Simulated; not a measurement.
# Structure relaxation of Te2Pt

All numbers below come from an electronic-structure code, DFT PBE, scalar-relativistic, plane waves, PAW.

The start is a database structure of Te2Pt, space group P-3m1 (No. 164).

The final relaxation ran on this input, with the default PAW datasets:

```yaml
crystal:
  lattice:
    - [4.0817787028, 0.0, 0.0]
    - [-2.0408893514, 3.5349240492, 0.0]
    - [0.0, 0.0, 5.3982508486]
  atoms:
    - { symbol: Te, position: [0.3333333333, 0.6666666667, 0.2530440745] }
    - { symbol: Te, position: [0.6666666667, 0.3333333333, 0.7469559255] }
    - { symbol: Pt, position: [0.0, 0.0, 0.0] }
basis:
  ecutwfc: 420
kpoints:
  mp_grid: { grid: [12, 12, 8] }
hamiltonian:
  xc: pbe
scf:
  occupations: { method: gaussian, width: 0.1 }
output:
  forces: true
  stress: true
  eigenvalues: true
relax:
  adjacent_minimum: "off"
  f_tol: 0.01
  max_steps: 80
  cell: { stress_tol: 0.05 }
```

It can be run as:

```bash
dft run input.yaml --threads 1 --pin off --backend cpu --events-out ev --progress --plain --runs-dir out  # memory cap (--max-ram) not shown
```

The program printed at the end:

```
SCF converged after 4 iterations
Free energy (F): -26484.101712 eV
Harris-Foulkes:  -26484.101712 eV  (|F-HF|=1.82e-11)
Internal energy: -26484.095987 eV  (E = F + TS)
E sigma→0 (E₀):  -26484.098850 eV
Entropy (-TS):   -0.005725 eV (-1.908 meV/atom)
Fermi energy:    12.629213 eV
--- Per-component energies (eV) ---
  E_band       = -749.226343
  E_kinetic    = 998.906712
  E_local      = -4746.728255  (includes V_loc(G=0)·N_el)
  E_nonlocal   = -421.537490
  E_hartree    = 2490.476125
  E_xc         = -510.689358
  E_vxc        = -511.585489  (∫ρ·V_xc dr)
  E_paw        = -18779.077622  (= ΣΔE_a)
  E_vpaw       = -1049.234386  (= ΣTr[D̂ρ^β])
  E_aug_tail   = -0.000124  (compensation charges beyond the density's cutoff)
  E_ewald      = -5515.445976
  E_smearing   = -0.005725  (= −TS)
  E_closure    =  0.000000  (closes the sum)
  Σ components = -26484.101712   (vs F -26484.101712, Δ=0.00e0)
--- Forces (eV/Å), atoms counted from 1 ---
  atom   1  Te     0.00000000     0.00000000    -0.00197038
  atom   2  Te     0.00000000     0.00000000     0.00197038
  atom   3  Pt     0.00000000     0.00000000     0.00000000
  max |Σ_I F_I| component: 1.45e-19 eV/Å
--- Stress (GPa, compression-positive) ---
       -0.011626       0.000000       0.000000
        0.000000      -0.011626       0.000000
        0.000000       0.000000      -0.036609
  P = ⅓ Tr σ = -0.0200 GPa (-0.200 kbar)
--- Relaxed structure (3 steps of the walk, 2 accepted, 1 SCFs on fresh bases) ---
  F+E_penalty+E_count = -26484.10171219 eV   max|allowed force component| = 1.970e-3 eV/Å   (the final SCF, on the basis selected at the relaxed cell)
  cell:  # Å, volume = 78.0820 Å³
    - [4.088194, 0.000000, 0.000000]
    - [-2.044097, 3.540480, 0.000000]
    - [0.000000, 0.000000, 5.394575]
  atoms:
    - { symbol: Te, position: [0.333333, 0.666667, 0.252720] }
    - { symbol: Te, position: [0.666667, 0.333333, 0.747280] }
    - { symbol: Pt, position: [0.000000, 0.000000, 0.000000] }
```

Total energies depend on the potentials used, so only differences within one code and one set of settings carry meaning.

The result has space group P-3m1 (No. 164). Te has 3 Pt at 2.73 Å; around Pt lie 6 Te at 2.73 Å.

Against the elements it lies at -0.39 eV/atom. The zero of energy is the elements' standard structures at the same level; no fitted shifts are applied.

The k mesh leaves about 4 meV/atom of noise in metals. Spin–orbit coupling is left out.

Symmetry constrained the relaxation, so the result can be a saddle point.

Timing: 5 timed runs behind this took 2.6 to 54 s of wall time each (median 10 s), on one thread (processor not recorded). Among them: PBE single point, 2.6 s; PBE cell relaxation (2 runs), 16 to 54 s each. Each time covers all that its run computed. The program was a development build.
